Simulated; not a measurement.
The system is CdHgTe2.

```
CELL_PARAMETERS angstrom
2.32363 1.34155 7.58335
-2.32363 1.34155 7.58335
0.00000 -2.68310 7.58335
ATOMIC_POSITIONS crystal
Hg 0.50001 0.50001 0.50001
Te 0.62535 0.62535 0.62535
Te 0.12482 0.12482 0.12482
Cd 0.99983 0.99983 0.99983
```

The cell comes from a database or a generator and needn't be the stable form of this composition.

| Property | Result |
| --- | --- |
| Program | unnamed code |
| Task | single point |
| Functional | PBE |
| Potentials or basis | built-in PAW |
| Cutoff | 420 eV (not typed: the program's choice for these potentials) |
| k mesh | 7 × 7 × 7 |
| Occupations | fermi-dirac, width 0.05 eV |
| Spin | no spin polarisation |

On this cell: pressure 1.1 GPa; largest force 0.022 eV/Å; band gap on the k mesh none (metal or under the smearing width).

The same run follows on a disturbed copy (atoms moved at random, drawn with an rms of 0.05 Å):

```
Hg Te Cd
1.0
     2.32363    1.34155    7.58335
    -2.32363    1.34155    7.58335
     0.00000   -2.68310    7.58335
Hg Te Cd
1 2 1
Direct
  0.48864 0.50966 0.50260
  0.61812 0.61852 0.62881
  0.12892 0.12218 0.12271
  0.00796 0.99065 0.99319
```

Task: What changes?

Result: The energy (extrapolated to zero smearing) moves by +9.7 meV/atom; pressure 1.3 GPa; largest force 0.547 eV/Å; band gap on the k mesh none (metal or under the smearing width).

Forces on the atoms (eV/Å):
```
Hg   0.178  0.040 -0.337
Te   0.209  0.192  0.467
Te  -0.210 -0.057 -0.312
Cd  -0.178 -0.175  0.182
```

Stress tensor (GPa, compression positive):
```
 1.25 -0.05  0.04
-0.05  0.95 -0.12
 0.04 -0.12  1.58
```

Timing: of two timed runs behind this (PBE single point; inputs of 4 atoms), the shorter needed 13 s of wall time and the longer 48 s, on 2 threads of Intel Xeon at 2.6 GHz (Ice Lake). Launch command: `dft run input.yaml --threads 2 --pin off --max-ram 5120MiB --backend cpu --events-out ev --progress --plain --runs-dir out`. The hosts were shared, and the program was a development build.
